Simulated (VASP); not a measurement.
# GaAs (P6_3mc) in VASP: notebook

Aim: see how the results for GaAs move with the level of theory and the settings. Levels: vdW-DF, optPBE-vdW, PBE. Tasks: relaxation of cell and atoms, single point.

Program: VASP 6.6.1. These are calculated values, not measurements. Logs are shortened: lines on timing, memory, paths and dates and some standing lists are left out, and cuts for length are marked.

### 1 Starting point

It takes space group P6_3mc (No. 186, hexagonal). The conventional cell has a = 3.994 Å, b = 3.994 Å, c = 6.586 Å, α = 90.00°, β = 90.00°, γ = 120.00°. Around As (site symmetry 3m) lie 4 Ga at 2.45 to 2.46 Å. Ga (site symmetry 3m) has 4 As at 2.45 to 2.46 Å as nearest neighbours.

Measurements of this composition are mostly on another form, of space group No. 216.

### 2 Relaxation of cell and atoms, vdW-DF

INCAR

```
SYSTEM = GaAs
  PREC = Accurate
  ENCUT = 600
  EDIFF = 1E-7
  ISMEAR = -1
  SIGMA = 0.05
  LREAL = .FALSE.
  LASPH = .TRUE.
  NELM = 100
  ALGO = Fast
  ISIF = 3
  LWAVE = .FALSE.
  LCHARG = .FALSE.
  GGA = RE
  LUSE_VDW = .TRUE.
  AGGAC = 0.0
  IBRION = 2
  NSW = 60
  EDIFFG = -0.005
```

KPOINTS

```
Automatic mesh
0
G
  8 8 4
  0 0 0
```

POSCAR

```
GaAs
1.0
    3.9935904432      0.0000000000      0.0000000000
   -1.9967952216      3.4585507761      0.0000000000
    0.0000000000      0.0000000000      6.5861091900
As Ga
2 2
Direct
    0.6666666667      0.3333333333      0.8740159000
    0.3333333333      0.6666666667      0.3740159000
    0.6666666667      0.3333333333      0.4999841000
    0.3333333333      0.6666666667      0.9999841000
```

Potentials or basis: VASP PAW PBE potentials, release 64 (As, Ga_d).

Run with:

```
> cat potpaw_PBE.64/As/POTCAR potpaw_PBE.64/Ga_d/POTCAR > POTCAR
> mpirun -np 1 vasp_std > vasp.out
```

OUTCAR:

```text
SYSTEM = GaAs
   PREC = Accurate
   ENCUT = 600
   EDIFF = 1E-7
   ISMEAR = -1
   LREAL = .FALSE.
   LASPH = .TRUE.
   NELM = 100
   ISIF = 3
   GGA = RE
   IBRION = 2
   NSW = 60
   EDIFFG = -0.005

 ion  position               nearest neighbor table
   1  0.667  0.333  0.874-   4 2.45   4 2.45   4 2.45   3 2.46
   2  0.333  0.667  0.374-   3 2.45   3 2.45   3 2.45   4 2.46
   3  0.667  0.333  0.500-   2 2.45   2 2.45   2 2.45   1 2.46
   4  0.333  0.667  1.000-   1 2.45   1 2.45   1 2.45   2 2.46

  LATTYP: Found a hexagonal cell.
 ALAT       =     3.9935904432
 C/A-ratio  =     1.6491699096

  Lattice vectors:

 A1 = (   3.9935904432,   0.0000000000,   0.0000000000)
 A2 = (  -1.9967952216,   3.4585507761,   0.0000000000)
 A3 = (   0.0000000000,   0.0000000000,   6.5861091900)

Analysis of symmetry for initial positions (statically):
=====================================================================
 Subroutine PRICEL returns:
 Original cell was already a primitive cell.

 Routine SETGRP: Setting up the symmetry group for a
 hexagonal supercell.

 Subroutine GETGRP returns: Found 12 space group operations
 (whereof  6 operations were pure point group operations)
 out of a pool of 24 trial point group operations.

The static configuration has the point symmetry C_3v.
 The point group associated with its full space group is C_6v.

Analysis of symmetry for dynamics (positions and initial velocities):
=====================================================================
 Subroutine PRICEL returns:
 Original cell was already a primitive cell.

 Routine SETGRP: Setting up the symmetry group for a
 hexagonal supercell.

 Subroutine GETGRP returns: Found 12 space group operations
 (whereof  6 operations were pure point group operations)
 out of a pool of 24 trial point group operations.

The dynamic configuration has the point symmetry C_3v.
 The point group associated with its full space group is C_6v.

 Subroutine INISYM returns: Found 12 space group operations
 (whereof  6 operations are pure point group operations),
 and found     1 'primitive' translations

----------------------------------------------------------------------------------------

                                     Primitive cell

  volume of cell :      90.9676

  direct lattice vectors                    reciprocal lattice vectors
     3.993590443  0.000000000  0.000000000     0.250401240  0.144569223  0.000000000
    -1.996795222  3.458550776  0.000000000     0.000000000  0.289138447  0.000000000
     0.000000000  0.000000000  6.586109190     0.000000000  0.000000000  0.151834713

  length of vectors
     3.993590443  3.993590443  6.586109190     0.289138447  0.289138447  0.151834713

  position of ions in fractional coordinates (direct lattice)
     0.666666667  0.333333333  0.874015900
     0.333333333  0.666666667  0.374015900
     0.666666667  0.333333333  0.499984100
     0.333333333  0.666666667  0.999984100

  ion indices of the primitive-cell ions
   primitive index   ion index
                 1           1
                 2           2
                 3           3
                 4           4

----------------------------------------------------------------------------------------

 KPOINTS: Automatic mesh

Automatic generation of k-mesh.
 Grid dimensions read from file:
 generate k-points for:    8    8    4

 Generating k-lattice:

  Cartesian coordinates                     Fractional coordinates (reciprocal lattice)
     0.031300155  0.018071153  0.000000000     0.125000000  0.000000000  0.000000000
     0.000000000  0.036142306  0.000000000     0.000000000  0.125000000  0.000000000
     0.000000000  0.000000000  0.037958678     0.000000000  0.000000000  0.250000000

  Length of vectors
     0.036142306  0.036142306  0.037958678

  Shift w.r.t. Gamma in fractional coordinates (k-lattice)
     0.000000000  0.000000000  0.000000000

 Subroutine IBZKPT returns following result:
 ===========================================

 Found     30 irreducible k-points:

 Following reciprocal coordinates:
            Coordinates               Weight
  0.000000  0.000000  0.000000      1.000000
  0.125000  0.000000  0.000000      6.000000
  0.250000  0.000000  0.000000      6.000000
  0.375000  0.000000  0.000000      6.000000
  0.500000  0.000000  0.000000      3.000000
  0.125000  0.125000  0.000000      6.000000
[... 16 lines left out ...]
  0.250000  0.000000  0.500000      6.000000
  0.375000  0.000000  0.500000      6.000000
 [... further k-points ...]
   k-points           NKPTS =     30   k-points in BZ     NKDIM =     30   number of bands    NBANDS=     22
   number of dos      NEDOS =    301   number of ions     NIONS =      4
   total plane-waves  NPLWV =  55296
   dimension x,y,z NGX =    32 NGY =   32 NGZ =   54
   dimension x,y,z NGXF=    64 NGYF=   64 NGZF=  108
   ions per type =               2   2
   NGX,Y,Z   is equivalent  to a cutoff of  13.32, 13.32, 13.63 a.u.
   NGXF,Y,Z  is equivalent  to a cutoff of  26.64, 26.64, 27.26 a.u.
 SYSTEM =  GaAs
   PREC   = accura    normal or accurate (medium, high low for compatibility)
   ISTART =      0    job   : 0-new  1-cont  2-samecut
   ICHARG =      2    charge: 1-file 2-atom 10-const
   ISPIN  =      1    spin polarized calculation?
   LNONCOLLINEAR =      F non collinear calculations
   LSORBIT =      F    spin-orbit coupling
   LASPH  =      T    aspherical Exc in radial PAW
   ENCUT  =  600.0 eV  44.10 Ry    6.64 a.u.   7.98  7.98 13.15*2*pi/ulx,y,z
   NELM   =    100;   NELMIN=  2; NELMDL= -5     # of ELM steps
   EDIFF  = 0.1E-06   stopping-criterion for ELM
   LREAL  =      F    real-space projection
   EDIFFG = -.5E-02   stopping-criterion for IOM
   NSW    =     60    number of steps for IOM
   IBRION =      2    ionic relax: 0-MD 1-quasi-New 2-CG
   NFREE  =      1    steps in history (QN), initial steepest desc. (CG)
   ISIF   =      3    stress and relaxation
   ISYM   =      2    0-nonsym 1-usesym 2-fastsym
   POTIM  = 0.5000    time-step for ionic-motion
   TEBEG  =    0.0;   TEEND  =   0.0 temperature during run
   PSTRESS=    0.0 pullay stress
   NELECT =      36.0000    total number of electrons
   NUPDOWN=      -1.0000    fix difference up-down
   EMIN   =  10.00;   EMAX   =-10.00  energy-range for DOS
   EFERMI =   0.00;   METHOD = LEGACY
   ISMEAR =    -1;   SIGMA  =   0.05  broadening in eV -4-tet -1-fermi 0-gaus
   EFERMI_NEDOS =   21; number of points for ismear=-14 and -15
   IALGO  =     68    algorithm
   IMIX   =      4    mixing-type and parameters
     AMIX     =   0.40;   BMIX     =  1.00
     AMIX_MAG =   1.60;   BMIX_MAG =  1.00
  volume/ion in A,a.u.               =      22.74       153.47
  Fermi-wavevector in a.u.,A,eV,Ry     =   1.201933  2.271323 19.655549  1.444642
  Thomas-Fermi vector in A             =   2.337728
   LORBIT       =      0    0 simple, 1 ext, 2 COOP (PROOUT), +10 PAW based schemes
   GGA     = RE    functional components
   LHFCALC =     F    Hartree Fock is set to
   AEXX    =    0.0000 exact exchange contribution
   IVDW_NL    =     1    kernel type
   BPARAM     = 6.3000
   IVDW    =     0    specifies the selected vdW correction
   LEPSILON=     F    determine dielectric tensor
   LRPA    =     F    only Hartree local field effects (RPA)
 conjugate gradient relaxation of ions
 non-spin polarized calculation
 RMM-DIIS sequential band-by-band and
  energy-cutoff  :      600.00
  volume of cell :       90.97
 maximum number of plane-waves:      3062
 NGX is ok and might be reduce to    32
   NGX = 15   NGY = 15   NGZ = 27

--------------------------------------- Ionic step        1  -------------------------------------------

 number of electron      35.9999993 magnetization

 Free energy of the ion-electron system (eV)
  ---------------------------------------------------
  ext. energy  EPLUGINS =         0.00000000
  ---------------------------------------------------
  free energy    TOTEN  =        -4.38746631 eV

  energy without entropy =       -4.38739105  energy(sigma->0) =       -4.38742868

------------------------ aborting loop because EDIFF is reached ----------------------------------------

  FORCE on cell =-STRESS in cart. coord.  units (eV):
  Direction    XX          YY          ZZ          XY          YZ          ZX
  --------------------------------------------------------------------------------------
  -------------------------------------------------------------------------------------
  Total        3.3789787      3.3789787      3.4223828      0.0000000      0.0000000     -0.0000000
  in kB       59.5126694     59.5126694     60.2771286      0.0000000      0.0000000     -0.0000000
  external PRESSURE =      59.7674892 kB  Pullay stress =       0.0000000 kB
[... 145 lines left out ...]
Total vdW correction in eV:      7.5403592

--------------------------------------- Ionic step        5  -------------------------------------------

 number of electron      36.0000013 magnetization

 Free energy of the ion-electron system (eV)
  ---------------------------------------------------
  ext. energy  EPLUGINS =         0.00000000
  ---------------------------------------------------
  free energy    TOTEN  =        -4.53980318 eV

  energy without entropy =       -4.53887479  energy(sigma->0) =       -4.53933899

 E-fermi :   3.1812     XC(G=0):  -8.9826

 val. band max:        3.1602525937   @ k =   0.0000   0.0000   0.0000
 cond. band min:       3.7238363774   @ k =   0.0000   0.0000   0.0000
 fundamental gap:      0.5635837836
 Fermi energy:         3.1812117365

 k-point     1 :       0.0000    0.0000    0.0000
  band No.  band energies     occupation
      1     -11.7863      2.00000
      2     -11.7390      2.00000
      3     -11.7364      2.00000
      4     -11.7364      2.00000
      5     -11.7277      2.00000
      6     -11.7277      2.00000
[... 574 lines left out ...]
      6     -11.7179      2.00000
[... 14 lines left out ...]
     21       6.5584      0.00000
     22       6.5584      0.00000

 [... further k-points ...]

------------------------ aborting loop because EDIFF is reached ----------------------------------------

  FORCE on cell =-STRESS in cart. coord.  units (eV):
  Direction    XX          YY          ZZ          XY          YZ          ZX
  --------------------------------------------------------------------------------------
  -------------------------------------------------------------------------------------
  Total       -0.0001354     -0.0001354     -0.0060051      0.0000000      0.0000000      0.0000000
  in kB       -0.0021712     -0.0021712     -0.0963138      0.0000000      0.0000000      0.0000000
  external PRESSURE =      -0.0335520 kB  Pullay stress =       0.0000000 kB
[... 19 lines left out ...]
  FREE ENERGIE OF THE ION-ELECTRON SYSTEM (eV)
  ---------------------------------------------------
  free  energy   TOTEN  =        -4.5398031841 eV

  energy  without entropy=       -4.5388747862  energy(sigma->0) =       -4.53933899

Total vdW correction in eV:      7.5377205

 reached required accuracy - stopping structural energy minimisation
```

Wall time 12 min (1 thread of Intel Xeon Platinum 8559C (Emerald Rapids), shared host); peak memory 0.55 GiB.

What came out:

```
Free energy                            : -4.5398 eV
Relaxed volume                         : 24.97 Å³/atom
Relaxed cell                           : a = 4.119 Å, b = 4.119 Å, c = 6.800 Å, α = 90.00°, β = 90.00°, γ = 120.00°
Space group after relaxing (to 0.05 Å) : P6_3mc (No. 186)
Energy gained by relaxing              : 38.1 meV/atom
Ionic steps                            : 5
Pressure after relaxing                : 0.0 GPa
Largest force after relaxing           : 0.003 eV/Å
Band gap on the k mesh                 : none (metal or under the smearing width)
```

Forces on the atoms (eV/Å):
```
As   0.000  0.000 -0.003
As   0.000  0.000 -0.003
Ga   0.000  0.000  0.003
Ga   0.000  0.000  0.003
```

The path:
```
step  energy change (eV)  largest force (eV/Å)  pressure (GPa)  volume (Å³)
   1              0.0000                0.0335            5.98        90.97
   2             -0.1410                0.0179           -1.31       102.60
   3             -0.1523                0.0059            0.04        99.83
   4             -0.1523                0.0071           -0.06       100.02
   5             -0.1523                0.0035            0.00        99.89
```

Final structure:
```
CELL_PARAMETERS angstrom
4.11860 0.00000 0.00000
-2.05930 3.56681 0.00000
0.00000 0.00000 6.80000
ATOMIC_POSITIONS crystal
As 0.66667 0.33333 0.87387
As 0.33333 0.66667 0.37387
Ga 0.66667 0.33333 0.50013
Ga 0.33333 0.66667 0.00013
```

Caveat: the PAW data sets were made with another functional, which shifts forces and pressure a little; this crystal is a semiconductor, whose small gap the functional closes, so the metal is an error of the method.

### 3 Relaxation of cell and atoms, optPBE-vdW

INCAR

```
AGGAC = 0.0 ; ALGO = Normal
EDIFF = 1E-6 ; EDIFFG = -0.01
ENCUT = 600 ; GGA = OR
IBRION = 2 ; ISIF = 3
ISMEAR = -1 ; LASPH = T
LCHARG = F ; LREAL = F
LUSE_VDW = T ; LWAVE = F
NELM = 80 ; NSW = 40
PREC = Accurate ; SIGMA = 0.05
```

KPOINTS

```
k-points
0
Gamma
  8 8 4
```

POSCAR is that of step 2.

Potentials or basis: VASP PAW PBE potentials, release 64 (As, Ga_d).

Run with:

```
> cat potpaw_PBE.64/As/POTCAR potpaw_PBE.64/Ga_d/POTCAR > POTCAR
> mpirun -np 1 vasp_std > vasp.out
```

OUTCAR:

```text
EDIFF = 1E-6
   EDIFFG = -0.01
   ENCUT = 600
   GGA = OR
   IBRION = 2
   ISIF = 3
   ISMEAR = -1
   LASPH = T
   LREAL = F
   NELM = 80
   NSW = 40
   PREC = Accurate

 ion  position               nearest neighbor table
   1  0.667  0.333  0.874-   4 2.45   4 2.45   4 2.45   3 2.46
   2  0.333  0.667  0.374-   3 2.45   3 2.45   3 2.45   4 2.46
   3  0.667  0.333  0.500-   2 2.45   2 2.45   2 2.45   1 2.46
   4  0.333  0.667  1.000-   1 2.45   1 2.45   1 2.45   2 2.46

  LATTYP: Found a hexagonal cell.
 ALAT       =     3.9935904432
 C/A-ratio  =     1.6491699096

  Lattice vectors:

 A1 = (   3.9935904432,   0.0000000000,   0.0000000000)
 A2 = (  -1.9967952216,   3.4585507761,   0.0000000000)
 A3 = (   0.0000000000,   0.0000000000,   6.5861091900)

Analysis of symmetry for initial positions (statically):
[... 267 lines left out ...]
  ext. energy  EPLUGINS =         0.00000000
  ---------------------------------------------------
  free energy    TOTEN  =        -5.78932823 eV

  energy without entropy =       -5.78840242  energy(sigma->0) =       -5.78886533

 E-fermi :   3.4543     XC(G=0):  -9.2673

 val. band max:        3.4144687112   @ k =   0.0000   0.0000   0.0000
 cond. band min:       3.9969333600   @ k =   0.0000   0.0000   0.0000
 fundamental gap:      0.5824646488
 Fermi energy:         3.4542623042

 k-point     1 :       0.0000    0.0000    0.0000
  band No.  band energies     occupation
      1     -11.5550      2.00000
      2     -11.4982      2.00000
      3     -11.4950      2.00000
      4     -11.4950      2.00000
      5     -11.4851      2.00000
      6     -11.4851      2.00000
[... 589 lines left out ...]
     21       6.7583      0.00000
     22       6.7583      0.00000

 [... further k-points ...]

------------------------ aborting loop because EDIFF is reached ----------------------------------------

  FORCE on cell =-STRESS in cart. coord.  units (eV):
  Direction    XX          YY          ZZ          XY          YZ          ZX
  --------------------------------------------------------------------------------------
  -------------------------------------------------------------------------------------
  Total       -0.0245294     -0.0245294      0.0322630      0.0000000      0.0000000      0.0000000
  in kB       -0.4079842     -0.4079842      0.5366123      0.0000000      0.0000000      0.0000000
  external PRESSURE =      -0.0931187 kB  Pullay stress =       0.0000000 kB
[... 23 lines left out ...]
  energy  without entropy=       -5.7884024237  energy(sigma->0) =       -5.78886533

Total vdW correction in eV:      7.4406609

 reached required accuracy - stopping structural energy minimisation
```

OSZICAR:

```text
N       E                     dE             d eps       ncg     rms          rms(c)
DAV:   1     0.265283694572E+03    0.26528E+03   -0.18978E+04  1320   0.252E+03
[... 24 lines left out ...]
DAV:   1    -0.589062047016E+01   -0.10685E+00   -0.14641E+00  1626   0.190E+01    0.185E+00
DAV:   2    -0.581217744456E+01    0.78443E-01   -0.19163E-01  1640   0.810E+00    0.857E-01
DAV:   3    -0.579126480189E+01    0.20913E-01   -0.31344E-02  1678   0.273E+00    0.171E-01
DAV:   4    -0.578947390574E+01    0.17909E-02   -0.43292E-03  1524   0.880E-01    0.491E-02
DAV:   5    -0.578933564468E+01    0.13826E-03   -0.30324E-04  1794   0.190E-01    0.145E-02
DAV:   6    -0.578932772527E+01    0.79194E-05   -0.70979E-05  1604   0.142E-01    0.614E-03
DAV:   7    -0.578932822658E+01   -0.50132E-06   -0.57225E-06  1552   0.171E-02
   3 F= -.57893282E+01 E0= -.57888653E+01  d E =-.591828E-01
```

Wall time 4.8 min (1 thread of Intel Xeon Platinum 8559C (Emerald Rapids), shared host); peak memory 0.55 GiB.

Results:

| Item | Value |
| --- | --- |
| Free energy | -5.7893 eV |
| Relaxed volume | 24.08 Å³/atom |
| Relaxed cell | a = 4.070 Å, b = 4.070 Å, c = 6.714 Å, α = 90.00°, β = 90.00°, γ = 120.00° |
| Space group after relaxing (to 0.05 Å) | P6_3mc (No. 186) |
| Energy gained by relaxing | 14.8 meV/atom |
| Ionic steps | 3 |
| Pressure after relaxing | 0.0 GPa |
| Band gap on the k mesh | none (metal or under the smearing width) |

The path:
```csv
step,energy change (eV),largest force (eV/Å),pressure (GPa),volume (Å³)
1,0.0000,0.0276,3.73,90.97
2,-0.0536,0.0103,-0.99,98.12
3,-0.0592,0.0011,-0.01,96.33
```

Final structure:
```
As Ga
1.0
     4.07020    0.00000    0.00000
    -2.03510    3.52490    0.00000
     0.00000    0.00000    6.71417
As Ga
2 2
Direct
  0.66667 0.33333 0.87386
  0.33333 0.66667 0.37386
  0.66667 0.33333 0.50014
  0.33333 0.66667 0.00014
```

Levels at points of the mesh, in eV from the Fermi level:
```tsv
k point	band 15	band 16	band 17	band 18	band 19	band 20	band 21	band 22
(0.00, 0.00, 0.00)	-1.19	-0.24	-0.04	-0.04	-0.04	0.54	3.44	3.44
(0.50, 0.00, 0.00)	-3.84	-2.55	-2.24	-1.16	1.35	2.06	3.75	4.49
(0.00, 0.00, 0.50)	-0.69	-0.69	-0.69	-0.69	1.21	1.21	4.22	4.22
(0.50, 0.00, 0.50)	-2.10	-2.10	-1.97	-1.97	1.19	1.19	2.98	2.98
```

Caveat: the PAW data sets were made with another functional, which shifts forces and pressure a little; this crystal is a semiconductor, whose small gap the functional closes, so the metal is an error of the method.

(Continued in part 2 of 2.)
